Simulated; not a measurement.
# Rh: equation of state, part 1 of 2

How stiff is Rh, and at what volume does the pressure vanish? The cell is scaled evenly, atoms carried along, and solved with LAPW, PAW and all-electron datasets made for the crystal.

Computed with an electronic-structure code (DFT PBE, scalar-relativistic, unless a step's input says otherwise).

**Measured values to compare with.**

“Thermal equation of state of rhodium characterized by XRD in a resistively heated diamond anvil cell”, 2024, pmc:11535440 quotes, for a bulk crystal of Rh: bulk modulus 264 ± 1 GPa.

The results are compared with them further down.

### 1 The structure to begin with

Symmetry: Fm-3m, No. 225, cubic system. Conventional cell: a = 3.803 Å, b = 3.803 Å, c = 3.803 Å, α = 90.00°, β = 90.00°, γ = 90.00°. Rh (site symmetry m-3m) has 12 Rh at 2.69 Å as nearest neighbours.

As a file:

```
Rh
1.0
     0.00000    1.90155    1.90155
     1.90155    0.00000    1.90155
     1.90155    1.90155    0.00000
Rh
1
Direct
  0.00000 0.00000 0.00000
```

### 2 Volume × 0.96, LAPW

input.yaml reads:

```yaml
crystal:
  lattice:
    - [0.0, 1.875850228, 1.875850228]
    - [1.875850228, 0.0, 1.875850228]
    - [1.875850228, 1.875850228, 0.0]
  atoms:
    - { symbol: Rh, position: [0.0, 0.0, 0.0] }
kpoints:
  mp_grid: { grid: [16, 16, 16] }
  band_path:
    path:
      - [0.0, 0.0, 0.0]
      - [0.5, 0.0, 0.5]
      - [0.625, 0.25, 0.625]
      - [0.375, 0.375, 0.75]
      - [0.0, 0.0, 0.0]
      - [0.5, 0.5, 0.5]
      - [0.5, 0.25, 0.75]
      - [0.5, 0.0, 0.5]
    npoints: 5
scf:
  occupations: { method: fermi_dirac, width: 0.08 }
hamiltonian:
  xc: pbe
  pseudopotentials: { kind: all_electron, lapw: { basis_error: 0.001 } }
output:
  forces: true
  stress: true
  eigenvalues: true
```

The run is started by

```sh
dft run input.yaml --threads 1 --pin off --max-ram 3072MiB --backend cpu --events-out ev --progress --plain --runs-dir out
```

Log, cut to the lines that bear on the results:

```text
LAPW: plane waves up to 8.652 Å⁻¹, error target 1.0e-3 eV per atom; small_component_spin mean_spin; Rh in spheres of 1.326 Å, 27 of its electrons in bands, Dirac shells []
[...]
Pseudopotentials: kind: all_electron
Pseudopotential: Rh, LAPW, valence charge 27, Koelling and Harmon's equation, gaussian nucleus
Functional definition: PBE
[...]
Crystal: 1 atoms, lattice volume = 13.202 Å³
Basis set: ecut = 285.1986582703142 eV, 137 PW (Γ), exchange–correlation at level 2
Bands: 18, of which v1, the nominal top of the filled ones, is band 14 counted from 1 (13 counted from 0)
Symmetry: 48 space group operations
Space group: Fm-3m (ITA 225), of the structure as read, at distance tolerance 2.4e-5 Å
k-points: 145 of 4096
[...]
SCF iter   1: F=—  HF=-130187.717797 eV  |F-HF|=—  |Δ(HF+E_count)|=         —  Δρ=3.85e-2  dr2=9.56e-2  ethr=3.52e-4  ⟨swp⟩=3.0  Hψ=17107  notcnv=0
[...]
the basis was enlarged: its passes take 423.0 KiB over the memory plan, 1 of 1 planned eigensolver slots
[...]
SCF iter   6: F=-130187.265251 eV  HF=-130187.265251 eV  |F-HF|=2.24e-9  |Δ(HF+E_count)|=   5.23e-7  Δρ=1.60e-6  dr2=1.15e-10  ethr=2.19e-9  ⟨swp⟩=2.5  Hψ=7385  notcnv=0
[...]
NSCF: frozen V_eff on 36 k-points
SCF converged after 6 iterations
Free energy (F): -130187.265251 eV
[...]
E sigma→0 (E₀):  -130187.251369 eV
Entropy (-TS):   -0.027765 eV (-27.765 meV/atom)
Fermi energy:    25.855953 eV
[...]
--- Forces (eV/Å), atoms counted from 1 ---
  atom   1  Rh    -0.00000000    -0.00000000    -0.00000000
[...]
--- Stress (GPa, compression-positive) ---
       18.933491       0.000000       0.000000
        0.000000      18.933491      -0.000000
        0.000000      -0.000000      18.933491
  P = ⅓ Tr σ = 18.9335 GPa (189.335 kbar)
--- Band table (eV; the first three rows and the last of 145) ---
  k-point 0: bands = ["-271.1218", "-271.1218", "-271.1218", "-271.0957", "-271.0957", "-53.1489", "-20.5565", "-20.5565", "-20.5565", "17.6022", "22.5843", "22.5843", "22.5843", "24.8101", "24.8101", "41.5965", "47.1573", "47.1573"]
[...]
```

Run time: 8.8 s. Hardware: 1 thread of Intel Xeon Platinum 8488C (Sapphire Rapids), shared host; peak memory 0.36 GiB.

In short: pressure 18.93 GPa; no gap.

### 3 Volume × 0.96, PAW

input.yaml reads:

```yaml
crystal:
  lattice:
    - [0.0, 1.875850228, 1.875850228]
    - [1.875850228, 0.0, 1.875850228]
    - [1.875850228, 1.875850228, 0.0]
  atoms:
    - { symbol: Rh, position: [0.0, 0.0, 0.0] }
kpoints:
  mp_grid: { grid: [16, 16, 16] }
scf:
  occupations: { method: fermi_dirac, width: 0.08 }
hamiltonian:
  xc: pbe
  pseudopotentials: { kind: paw }
output:
  forces: true
  stress: true
  eigenvalues: true
  efg: { contact_densities: true }
  write_density: true
  write_potential: true
  elf: true
  volumetric_format: npy
```

The run is started by

```sh
dft run input.yaml --threads 1 --pin off --max-ram 3072MiB --backend cpu --events-out ev --progress --plain --runs-dir out
```

Log, cut to the lines that bear on the results:

```text
Rh: output.efg is read without spin–orbit coupling, which moves field gradients at and beside such atoms by some per cent and up to a factor of two; PAW files take it under magnetization.noncollinear and magnetization.spin_orbit
[...]
Pseudopotentials: kind: paw
Pseudopotential: Rh, paw, valence charge 17, recommended cutoff 420 eV (normal)
[... 1 set-up line as earlier in the session ...]
[...]
Crystal: 1 atoms, lattice volume = 13.202 Å³
Basis set: ecut = 420 eV, 259 PW (Γ), exchange–correlation on 36×36×36 points (8 copies of the dense FFT grid, shifted against one another)
Bands: 13, of which v1, the nominal top of the filled ones, is band 9 counted from 1 (8 counted from 0)
[... 2 set-up lines as earlier in the session ...]
k-points: 145 of 4096
[...]
SCF converged after 6 iterations
Free energy (F): -6402.856263 eV
[...]
E sigma→0 (E₀):  -6402.842372 eV
Entropy (-TS):   -0.027782 eV (-27.782 meV/atom)
Fermi energy:    23.580494 eV
[...]
--- Forces (eV/Å), atoms counted from 1 ---
  atom   1  Rh    -0.00000000     0.00000000     0.00000000
[...]
--- Stress (GPa, compression-positive) ---
       18.972842       0.000000      -0.000000
       -0.000000      18.972842       0.000000
       -0.000000      -0.000000      18.972842
  P = ⅓ Tr σ = 18.9728 GPa (189.728 kbar)
--- PAW observables at the nuclei: V_zz in 10²¹ V/m², potentials from the cell's mean, atoms counted from 1 ---
  atom   1  Rh V_zz =    -0.000000   η = 0.0000   by run symmetry: forbidden
            electrostatic potential = -7030.972664 V   contact ρ = 789893.783866 e/Å³
--- Band table (eV; the first three rows and the last of 145) ---
  k-point 0: bands = ["-55.4184", "-22.8310", "-22.8310", "-22.8310", "15.3207", "20.3065", "20.3065", "20.3065", "22.5317", "22.5317", "39.3362", "44.8885", "44.8885"]
[...]
```

Wall time 2.3 s (1 thread of Intel Xeon Platinum 8488C (Sapphire Rapids), shared host); peak memory 0.39 GiB.

In short: pressure 18.97 GPa; no gap.

### 4 Volume × 0.96, crystal datasets

Edit input.yaml of step 3 so:

```diff
@@ -13,3 +13,3 @@
   xc: pbe
-  pseudopotentials: { kind: paw }
+  pseudopotentials: { kind: all_electron, datasets: crystal }
 output:
@@ -19,5 +19 @@
   efg: { contact_densities: true }
-  write_density: true
-  write_potential: true
-  elf: true
-  volumetric_format: npy
```

The run is started by

```sh
dft run input.yaml --threads 1 --pin off --max-ram 3072MiB --backend cpu --events-out ev --progress --plain --runs-dir out
```

Log, cut to the lines that bear on the results:

```text
[...]
Rh: output.efg is read without spin–orbit coupling, which moves field gradients at and beside such atoms by some per cent and up to a factor of two; PAW files take it under magnetization.noncollinear and magnetization.spin_orbit
[...]
[... 1 set-up line as earlier in the session ...]
Pseudopotential: Rh, paw, valence charge 17, recommended cutoff 300 eV (normal), Koelling and Harmon's equation, gaussian nucleus
[... 1 set-up line as earlier in the session ...]
[...]
Crystal: 1 atoms, lattice volume = 13.202 Å³
Basis set: ecut = 300 eV, 169 PW (Γ), exchange–correlation on 30×30×30 points (8 copies of the dense FFT grid, shifted against one another)
Bands: 9, of which v1, the nominal top of the filled ones, is band 5 counted from 1 (4 counted from 0)
[... 2 set-up lines as earlier in the session ...]
k-points: 145 of 4096
[...]
Fermi energy:    25.855987 eV
[...]
  The terms above E_closure are by the made datasets' own strengths, without shells solved beside the bands.
--- Forces (eV/Å), atoms counted from 1 ---
  atom   1  Rh     0.00000000    -0.00000000     0.00000000
[...]
--- Stress (GPa, compression-positive) ---
       18.936262      -0.000000       0.000000
       -0.000000      18.936262      -0.000000
        0.000000      -0.000000      18.936262
  P = ⅓ Tr σ = 18.9363 GPa (189.363 kbar)
  It holds what live shells' own plane waves past their cutoff add
--- PAW observables at the nuclei: V_zz in 10²¹ V/m², potentials from the cell's mean, atoms counted from 1 ---
  atom   1  Rh V_zz =    -0.000000   η = 0.0000   by run symmetry: forbidden
            electrostatic potential = -7030.995239 V   contact ρ = 789923.125433 e/Å³
--- Band table (eV; the first three rows and the last of 145) ---
  k-point 0: bands = ["17.6021", "22.5844", "22.5844", "22.5844", "24.8101", "24.8101", "41.5963"]
[...]
```

It took 5.2 s on 1 thread of Intel Xeon Platinum 8488C (Sapphire Rapids), shared host; peak memory 0.42 GiB.

Read from it: pressure 18.94 GPa; no gap.

### 5 Volume × 0.99, LAPW

input.yaml reads:

```yaml
crystal:
  lattice:
    - [0.0, 1.8951902535, 1.8951902535]
    - [1.8951902535, 0.0, 1.8951902535]
    - [1.8951902535, 1.8951902535, 0.0]
  atoms:
    - { symbol: Rh, position: [0.0, 0.0, 0.0] }
kpoints:
  mp_grid: { grid: [16, 16, 16] }
  band_path:
    path:
      - [0.0, 0.0, 0.0]
      - [0.5, 0.0, 0.5]
      - [0.625, 0.25, 0.625]
      - [0.375, 0.375, 0.75]
      - [0.0, 0.0, 0.0]
      - [0.5, 0.5, 0.5]
      - [0.5, 0.25, 0.75]
      - [0.5, 0.0, 0.5]
    npoints: 5
scf:
  occupations: { method: fermi_dirac, width: 0.08 }
hamiltonian:
  xc: pbe
  pseudopotentials: { kind: all_electron, lapw: { basis_error: 0.001 } }
output:
  forces: true
  stress: true
  eigenvalues: true
```

The run is started by

```sh
dft run input.yaml --threads 1 --pin off --max-ram 3072MiB --backend cpu --events-out ev --progress --plain --runs-dir out
```

Log, cut to the lines that bear on the results:

```text
LAPW: plane waves up to 8.555 Å⁻¹, error target 1.0e-3 eV per atom; small_component_spin mean_spin; Rh in spheres of 1.340 Å, 27 of its electrons in bands, Dirac shells []
[...]
[... 3 set-up lines as earlier in the session ...]
[...]
Crystal: 1 atoms, lattice volume = 13.614 Å³
Basis set: ecut = 278.8599679065097 eV, 137 PW (Γ), exchange–correlation at level 2
Bands: 18, of which v1, the nominal top of the filled ones, is band 14 counted from 1 (13 counted from 0)
[... 2 set-up lines as earlier in the session ...]
k-points: 145 of 4096
[...]
SCF iter   1: F=—  HF=-130187.763399 eV  |F-HF|=—  |Δ(HF+E_count)|=         —  Δρ=3.75e-2  dr2=9.55e-2  ethr=3.52e-4  ⟨swp⟩=3.0  Hψ=17090  notcnv=0
[...]
SCF iter   6: F=-130187.300743 eV  HF=-130187.300743 eV  |F-HF|=3.23e-9  |Δ(HF+E_count)|=   5.04e-7  Δρ=1.38e-6  dr2=7.04e-11  ethr=1.96e-9  ⟨swp⟩=2.5  Hψ=7416  notcnv=0
[...]
NSCF: frozen V_eff on 36 k-points
SCF converged after 6 iterations
Free energy (F): -130187.300743 eV
[...]
E sigma→0 (E₀):  -130187.286196 eV
Entropy (-TS):   -0.029094 eV (-29.094 meV/atom)
Fermi energy:    24.879521 eV
[...]
--- Forces (eV/Å), atoms counted from 1 ---
  atom   1  Rh    -0.00000000    -0.00000000     0.00000000
[...]
--- Stress (GPa, compression-positive) ---
        8.935857       0.000000       0.000000
        0.000000       8.935857      -0.000000
        0.000000      -0.000000       8.935857
  P = ⅓ Tr σ = 8.9359 GPa (89.359 kbar)
--- Band table (eV; the first three rows and the last of 145) ---
  k-point 0: bands = ["-272.0426", "-272.0426", "-272.0426", "-272.0165", "-272.0165", "-54.0268", "-21.4777", "-21.4777", "-21.4777", "16.8533", "21.7606", "21.7606", "21.7606", "23.8808", "23.8808", "40.6601", "46.0565", "46.0565"]
[...]
```

It took 9.1 s on 1 thread of Intel Xeon Platinum 8488C (Sapphire Rapids), shared host; peak memory 0.36 GiB.

This run gives: pressure 8.94 GPa; no gap.

### 6 Volume × 0.99, PAW

input.yaml reads:

```yaml
crystal:
  lattice:
    - [0.0, 1.8951902535, 1.8951902535]
    - [1.8951902535, 0.0, 1.8951902535]
    - [1.8951902535, 1.8951902535, 0.0]
  atoms:
    - { symbol: Rh, position: [0.0, 0.0, 0.0] }
kpoints:
  mp_grid: { grid: [16, 16, 16] }
scf:
  occupations: { method: fermi_dirac, width: 0.08 }
hamiltonian:
  xc: pbe
  pseudopotentials: { kind: paw }
output:
  forces: true
  stress: true
  eigenvalues: true
  efg: { contact_densities: true }
```

The run is started by

```sh
dft run input.yaml --threads 1 --pin off --max-ram 3072MiB --backend cpu --events-out ev --progress --plain --runs-dir out
```

Log, cut to the lines that bear on the results:

```text
Rh: output.efg is read without spin–orbit coupling, which moves field gradients at and beside such atoms by some per cent and up to a factor of two; PAW files take it under magnetization.noncollinear and magnetization.spin_orbit
[...]
[... 3 set-up lines as earlier in the session ...]
[...]
Crystal: 1 atoms, lattice volume = 13.614 Å³
Basis set: ecut = 420 eV, 283 PW (Γ), exchange–correlation on 36×36×36 points (8 copies of the dense FFT grid, shifted against one another)
Bands: 13, of which v1, the nominal top of the filled ones, is band 9 counted from 1 (8 counted from 0)
[... 2 set-up lines as earlier in the session ...]
k-points: 145 of 4096
[...]
SCF converged after 6 iterations
Free energy (F): -6402.891857 eV
[...]
E sigma→0 (E₀):  -6402.877301 eV
Entropy (-TS):   -0.029111 eV (-29.111 meV/atom)
Fermi energy:    22.672838 eV
[...]
--- Forces (eV/Å), atoms counted from 1 ---
  atom   1  Rh     0.00000000    -0.00000000     0.00000000
[...]
--- Stress (GPa, compression-positive) ---
        8.971903      -0.000000      -0.000000
       -0.000000       8.971903      -0.000000
        0.000000       0.000000       8.971903
  P = ⅓ Tr σ = 8.9719 GPa (89.719 kbar)
--- PAW observables at the nuclei: V_zz in 10²¹ V/m², potentials from the cell's mean, atoms counted from 1 ---
  atom   1  Rh V_zz =    -0.000000   η = 0.0000   by run symmetry: forbidden
            electrostatic potential = -7030.017150 V   contact ρ = 789890.896966 e/Å³
--- Band table (eV; the first three rows and the last of 145) ---
  k-point 0: bands = ["-56.2280", "-23.6837", "-23.6837", "-23.6837", "14.6412", "19.5519", "19.5519", "19.5519", "21.6715", "21.6715", "38.4687", "43.8546", "43.8546"]
[...]
```

Wall time 2 s (1 thread of Intel Xeon Platinum 8488C (Sapphire Rapids), shared host); peak memory 0.38 GiB.

This run gives: pressure 8.97 GPa; no gap.

### 7 Volume × 0.99, crystal datasets

Edit input.yaml of step 6 so:

```diff
@@ -13,3 +13,3 @@
   xc: pbe
-  pseudopotentials: { kind: paw }
+  pseudopotentials: { kind: all_electron, datasets: crystal }
 output:
```

The run is started by

```sh
dft run input.yaml --threads 1 --pin off --max-ram 3072MiB --backend cpu --events-out ev --progress --plain --runs-dir out
```

Log, cut to the lines that bear on the results:

```text
[...]
Rh: output.efg is read without spin–orbit coupling, which moves field gradients at and beside such atoms by some per cent and up to a factor of two; PAW files take it under magnetization.noncollinear and magnetization.spin_orbit
[...]
[... 3 set-up lines as earlier in the session ...]
[...]
Crystal: 1 atoms, lattice volume = 13.614 Å³
Basis set: ecut = 300 eV, 169 PW (Γ), exchange–correlation on 32×32×32 points (8 copies of the dense FFT grid, shifted against one another)
Bands: 9, of which v1, the nominal top of the filled ones, is band 5 counted from 1 (4 counted from 0)
[... 2 set-up lines as earlier in the session ...]
k-points: 145 of 4096
[...]
Fermi energy:    24.879539 eV
[...]
  The terms above E_closure are by the made datasets' own strengths, without shells solved beside the bands.
--- Forces (eV/Å), atoms counted from 1 ---
  atom   1  Rh     0.00000000    -0.00000000     0.00000000
[...]
--- Stress (GPa, compression-positive) ---
        8.939026      -0.000000       0.000000
        0.000000       8.939026       0.000000
        0.000000      -0.000000       8.939026
  P = ⅓ Tr σ = 8.9390 GPa (89.390 kbar)
  It holds what live shells' own plane waves past their cutoff add
--- PAW observables at the nuclei: V_zz in 10²¹ V/m², potentials from the cell's mean, atoms counted from 1 ---
  atom   1  Rh V_zz =    -0.000000   η = 0.0000   by run symmetry: forbidden
            electrostatic potential = -7030.051995 V   contact ρ = 789920.253530 e/Å³
--- Band table (eV; the first three rows and the last of 145) ---
  k-point 0: bands = ["16.8533", "21.7607", "21.7607", "21.7607", "23.8808", "23.8808", "40.6600"]
[...]
```

It took 5.2 s on 1 thread of Intel Xeon Platinum 8488C (Sapphire Rapids), shared host; peak memory 0.43 GiB.

This run gives: pressure 8.94 GPa; no gap.

### 8 Volume × 1.02, LAPW

input.yaml reads:

```yaml
crystal:
  lattice:
    - [0.0, 1.9141434134, 1.9141434134]
    - [1.9141434134, 0.0, 1.9141434134]
    - [1.9141434134, 1.9141434134, 0.0]
  atoms:
    - { symbol: Rh, position: [0.0, 0.0, 0.0] }
kpoints:
  mp_grid: { grid: [16, 16, 16] }
  band_path:
    path:
      - [0.0, 0.0, 0.0]
      - [0.5, 0.0, 0.5]
      - [0.625, 0.25, 0.625]
      - [0.375, 0.375, 0.75]
      - [0.0, 0.0, 0.0]
      - [0.5, 0.5, 0.5]
      - [0.5, 0.25, 0.75]
      - [0.5, 0.0, 0.5]
    npoints: 5
scf:
  occupations: { method: fermi_dirac, width: 0.08 }
hamiltonian:
  xc: pbe
  pseudopotentials: { kind: all_electron, lapw: { basis_error: 0.001 } }
output:
  forces: true
  stress: true
  eigenvalues: true
```

The run is started by

```sh
dft run input.yaml --threads 1 --pin off --max-ram 3072MiB --backend cpu --events-out ev --progress --plain --runs-dir out
```

Log, cut to the lines that bear on the results:

```text
LAPW: plane waves up to 8.462 Å⁻¹, error target 1.0e-3 eV per atom; small_component_spin mean_spin; Rh in spheres of 1.354 Å, 27 of its electrons in bands, Dirac shells []
[...]
[... 3 set-up lines as earlier in the session ...]
[...]
Crystal: 1 atoms, lattice volume = 14.027 Å³
Basis set: ecut = 272.8074896322067 eV, 137 PW (Γ), exchange–correlation at level 2
Bands: 18, of which v1, the nominal top of the filled ones, is band 14 counted from 1 (13 counted from 0)
[... 2 set-up lines as earlier in the session ...]
k-points: 145 of 4096
[...]
SCF iter   1: F=—  HF=-130187.783064 eV  |F-HF|=—  |Δ(HF+E_count)|=         —  Δρ=3.65e-2  dr2=9.50e-2  ethr=3.50e-4  ⟨swp⟩=3.0  Hψ=17117  notcnv=0
[...]
SCF iter   6: F=-130187.312679 eV  HF=-130187.312679 eV  |F-HF|=1.60e-9  |Δ(HF+E_count)|=   5.91e-7  Δρ=2.26e-6  dr2=3.04e-10  ethr=2.08e-9  ⟨swp⟩=2.5  Hψ=7415  notcnv=0
[...]
NSCF: frozen V_eff on 36 k-points
SCF converged after 6 iterations
Free energy (F): -130187.312679 eV
[...]
E sigma→0 (E₀):  -130187.297446 eV
Entropy (-TS):   -0.030465 eV (-30.465 meV/atom)
Fermi energy:    23.960549 eV
[...]
--- Forces (eV/Å), atoms counted from 1 ---
  atom   1  Rh     0.00000000    -0.00000000    -0.00000000
[...]
--- Stress (GPa, compression-positive) ---
        0.587886       0.000000       0.000000
        0.000000       0.587886       0.000000
        0.000000       0.000000       0.587886
  P = ⅓ Tr σ = 0.5879 GPa (5.879 kbar)
--- Band table (eV; the first three rows and the last of 145) ---
  k-point 0: bands = ["-272.9067", "-272.9067", "-272.9067", "-272.8807", "-272.8807", "-54.8546", "-22.3435", "-22.3435", "-22.3435", "16.1530", "20.9834", "20.9834", "20.9834", "23.0056", "23.0056", "39.7703", "45.0090", "45.0090"]
[...]
```

Run time: 9 s. Hardware: 1 thread of Intel Xeon Platinum 8488C (Sapphire Rapids), shared host; peak memory 0.36 GiB.

Read from it: pressure 0.59 GPa; no gap.

### 9 Volume × 1.02, PAW

input.yaml reads:

```yaml
crystal:
  lattice:
    - [0.0, 1.9141434134, 1.9141434134]
    - [1.9141434134, 0.0, 1.9141434134]
    - [1.9141434134, 1.9141434134, 0.0]
  atoms:
    - { symbol: Rh, position: [0.0, 0.0, 0.0] }
kpoints:
  mp_grid: { grid: [16, 16, 16] }
scf:
  occupations: { method: fermi_dirac, width: 0.08 }
hamiltonian:
  xc: pbe
  pseudopotentials: { kind: paw }
output:
  forces: true
  stress: true
  eigenvalues: true
  efg: { contact_densities: true }
```

The run is started by

```sh
dft run input.yaml --threads 1 --pin off --max-ram 3072MiB --backend cpu --events-out ev --progress --plain --runs-dir out
```

Log, cut to the lines that bear on the results:

```text
Rh: output.efg is read without spin–orbit coupling, which moves field gradients at and beside such atoms by some per cent and up to a factor of two; PAW files take it under magnetization.noncollinear and magnetization.spin_orbit
[...]
[... 3 set-up lines as earlier in the session ...]
[...]
Crystal: 1 atoms, lattice volume = 14.027 Å³
Basis set: ecut = 420 eV, 283 PW (Γ), exchange–correlation on 40×40×40 points (8 copies of the dense FFT grid, shifted against one another)
Bands: 13, of which v1, the nominal top of the filled ones, is band 9 counted from 1 (8 counted from 0)
[... 2 set-up lines as earlier in the session ...]
k-points: 145 of 4096
[...]
SCF converged after 6 iterations
Free energy (F): -6402.903893 eV
[...]
E sigma→0 (E₀):  -6402.888652 eV
Entropy (-TS):   -0.030483 eV (-30.483 meV/atom)
Fermi energy:    21.818607 eV
[...]
--- Forces (eV/Å), atoms counted from 1 ---
  atom   1  Rh    -0.00000000     0.00000000     0.00000000
[...]
--- Stress (GPa, compression-positive) ---
        0.621893       0.000000       0.000000
        0.000000       0.621893       0.000000
       -0.000000       0.000000       0.621893
  P = ⅓ Tr σ = 0.6219 GPa (6.219 kbar)
--- PAW observables at the nuclei: V_zz in 10²¹ V/m², potentials from the cell's mean, atoms counted from 1 ---
  atom   1  Rh V_zz =    +0.000000   η = 0.0000   by run symmetry: forbidden
            electrostatic potential = -7029.121255 V   contact ρ = 789888.126150 e/Å³
--- Band table (eV; the first three rows and the last of 145) ---
  k-point 0: bands = ["-56.9913", "-24.4848", "-24.4848", "-24.4848", "14.0063", "18.8399", "18.8399", "18.8399", "20.8614", "20.8614", "37.6437", "42.8727", "42.8727"]
[...]
```

Run time: 2 s. Hardware: 1 thread of Intel Xeon Platinum 8488C (Sapphire Rapids), shared host; peak memory 0.38 GiB.

Result: pressure 0.62 GPa; no gap.

(Continued in part 2 of 2.)
